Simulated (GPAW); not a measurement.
Runs of GPAW 26.7.0 on SnPt3. Symmetry: Pm-3m, No. 221, cubic system. The conventional cell has a = 4.000 Å, b = 4.000 Å, c = 4.000 Å, α = 90.00°, β = 90.00°, γ = 90.00°. Pt (site symmetry 4/mmm) is surrounded by 8 Pt at 2.83 Å and 4 Sn at 2.83 Å. Sn (site symmetry m-3m) has 12 Pt at 2.83 Å as nearest neighbours. 

```tsv
level	gap on the mesh (eV)	pressure (GPa)	relaxed volume (Å³/atom)
PBEsol+D3	none	0.0	15.59
PBEsol+D3(BJ)	none	0.0	15.58
PBEsol+D3(BJ)+ATM	none	0.1	(a)
PBEsol	none	0.0	(b)
PBEsol+D4	none	0.1	15.79
```

Alike in all rows: task relaxation of cell and atoms; potentials or basis PAW data sets generated in the run's folder for this functional, pw; no spin polarisation; cell relaxed; k mesh 6 × 6 × 6; cutoff (eV) 600; smearing fermi-dirac 0.05 eV.

Estimate the missing entries.

(a) 15.69; (b) 16.05.

Caveats: the real-space grid changes only in steps as the cell moves; pairwise dispersion overbinds metals, which lowers pressure and volume (some runs).

A k mesh can miss the band edges, and the runs leave out spin-orbit coupling on Pt, Sn.

A gap of «none» marks a metal or a gap under the smearing width.

Cost: 5 timed runs behind this (inputs of 4 atoms) took 58 to 74 s of wall time each (median 62 s), on one thread of AMD EPYC 9R45 (Zen 5). Among them: PBEsol cell relaxation, 58 s; PBEsol+D3 cell relaxation, 74 s. The times give a sense of scale, and aren't a controlled comparison. The hosts were shared with other jobs.
